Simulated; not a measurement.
**ZnNi (P4/mmm) under several functionals**

Plane-wave DFT with scalar-relativistic PAW potentials. The same structure was relaxed (cell and atoms, symmetry kept) in separate runs at each level. No spin polarisation.

| level | cutoff (eV) | k mesh | V (Å³/atom) | a (Å) | c (Å) | B0 (GPa) |
| --- | --- | --- | --- | --- | --- | --- |
| LDA | 420 | 16×16×14 | 11.047 | 2.635 | 3.183 | – |
| PBEsol | 420 | 16×16×14 | 11.468 | 2.669 | 3.221 | 173 |
| r2SCAN | 500 | 16×16×14 | 11.560 | 2.693 | 3.189 | 170 |
| PBE+D3(BJ) | 420 | 16×16×14 | 11.573 | 2.676 | 3.233 | – |

Q: Where does PBE (420 eV, k mesh 16×16×14) fall?

A: V (Å³/atom) 12.073, a (Å) 2.713, c (Å) 3.280. Its volume is the largest of the set. The usual order of volumes, LDA < PBEsol < PBE, holds here (11.047, 11.468, 12.073 Å³/atom). As a rule LDA overbinds; PBEsol, built on the gradient expansion of slowly varying densities, lies between LDA and PBE; PBE's stronger gradient term for exchange weakens bonds. Adding D3 to PBE changes the volume by -4.1 %; the term is attractive, so it pulls cells in. In metals the pairwise form ignores screening by the conduction electrons, so it can pull in too far. r2SCAN lies 4.2 % under PBE in volume.

Timing: 19 of the runs behind this (inputs of 2 atoms) took 9.3 s to 3.3 min of wall time each (median 37 s), on 1 to 2 threads of various Arm Neoverse and Intel Xeon processors (where recorded). Some hosts were shared, and the program was a development build.
